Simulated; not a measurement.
# TlInSe2: a trial structure relaxed, part 3 of 3

Where does TlInSe2 go from the start given, structure reported for this formula (I4/mcm, No. 140)?

DFT PBE, scalar-relativistic, plane waves, PAW.

**4. Relaxation repeated**

File input.yaml:

```yaml
crystal:
  lattice:
    - [-4.1372537398, 4.1372537398, 3.4812162566]
    - [4.1372537398, -4.1372537398, 3.4812162566]
    - [4.1372537398, 4.1372537398, -3.4812162566]
  atoms:
    - { symbol: Tl, position: [0.25, 0.25, 0.0] }
    - { symbol: Tl, position: [0.75, 0.75, 0.0] }
    - { symbol: In, position: [0.75, 0.25, 0.5] }
    - { symbol: In, position: [0.25, 0.75, 0.5] }
    - { symbol: Se, position: [0.6707360599, 0.1707360599, 0.8414721199] }
    - { symbol: Se, position: [0.1707360599, 0.3292639401, 0.5] }
    - { symbol: Se, position: [0.3292639401, 0.8292639401, 0.1585278801] }
    - { symbol: Se, position: [0.8292639401, 0.6707360599, 0.5] }
basis:
  ecutwfc: 420
kpoints:
  mp_grid: { grid: [6, 6, 6] }
hamiltonian:
  xc: pbe
scf:
  occupations: { method: gaussian, width: 0.02 }
output:
  forces: true
  stress: true
  eigenvalues: true
relax:
  adjacent_minimum: "off"
  f_tol: 0.01
  max_steps: 80
  cell: { stress_tol: 0.05 }
```

Started as:

```
$ dft run input.yaml --threads 1 --pin off --max-ram 2560MiB --backend cpu --events-out ev --progress --plain --runs-dir out
```

Standard output, shortened:

```text
Warning: RAYON_NUM_THREADS=1 ignored (pool sized by the plan → 1); use --threads N
[...]
Pseudopotentials: kind: paw
Pseudopotential: Tl, paw, valence charge 13, recommended cutoff 420 eV (normal), Tl.paw
Pseudopotential: In, paw, valence charge 13, recommended cutoff 420 eV (normal), In.paw
Pseudopotential: Se, paw, valence charge 16, recommended cutoff 420 eV (normal), Se.paw
Functional definition: PBE
[...]
Crystal: 8 atoms, lattice volume = 238.350 Å³
[...]
    - { symbol: Tl, position: [0.7499999999999999, 0.7499999999999999, 0.0] }
    - { symbol: In, position: [0.75, 0.24999999999999997, 0.5] }
    - { symbol: In, position: [0.24999999999999997, 0.75, 0.5] }
    - { symbol: Se, position: [0.670736059925, 0.17073605992499993, 0.84147211985] }
    - { symbol: Se, position: [0.17073605992499996, 0.32926394007500004, 0.5] }
    - { symbol: Se, position: [0.32926394007499993, 0.8292639400749999, 0.15852788015] }
    - { symbol: Se, position: [0.8292639400749999, 0.6707360599249999, 0.5] }
```

Run time: 62 s. Hardware: 1 thread of Arm Neoverse V1, shared host; peak memory 0.72 GiB.

Relaxation path:

| step | energy from step 1 (eV/cell) | largest force component (eV/Å) | pressure (GPa) | volume (Å³) |
| --- | --- | --- | --- | --- |
| 1 | 0.0000 | 0.0024 | 0.01 | 238.35 |
| 2 | 0.0000 | 0.0024 | 0.01 | 238.35 |

Step 1 is the start. Step 2 repeats the geometry before it on a plane-wave basis chosen anew for that cell, so its energy need not be comparable with the rows above.

Lengths and angles in the start's conventional setting:

|  | before | after | change |
| --- | --- | --- | --- |
| a (Å) | 8.275 | 8.275 | 0.0 % |
| b (Å) | 8.275 | 8.275 | 0.0 % |
| c (Å) | 6.962 | 6.962 | 0.0 % |
| volume (Å³/atom) | 29.79 | 29.79 | 0.0 % |
| shortest distance (Å) | 2.650 | 2.650 | 0.0 % |
| space group (0.01 Å) | I4/mcm | I4/mcm | same |

The run keeps the 16 symmetry operations of the start, so it could not have lowered the symmetry.

**5. Results**

The summary covers parts 1 to 3. Changes of volume or cell count from the first structure of part 1.

Formation energies count from the elements, computed with the same settings in runs not shown here.

| quantity | value |
| --- | --- |
| cell (conventional) | a = 8.275 Å, b = 8.275 Å, c = 6.962 Å, α = 90.00°, β = 90.00°, γ = 90.00° |
| space group | I4/mcm (No. 140) |
| volume | 29.79 Å³/atom |
| gap on the mesh | 0.74 eV |
| formation energy from the elements | -0.528 eV/atom |

The space group stayed I4/mcm, and from the first guess the volume went from 27.77 to 29.79 Å³/atom. With -0.53 eV/atom it lies under the elements, which doesn't yet make it stable against other compounds of them. These runs have no spin-orbit coupling; with Tl it would split and shift bands.

These are semilocal Kohn-Sham gaps, which aren't the measured quantity. Such gaps usually fall short of the measured ones; spin-orbit coupling, left out here, narrows gaps with Tl, so the two errors partly cancel.
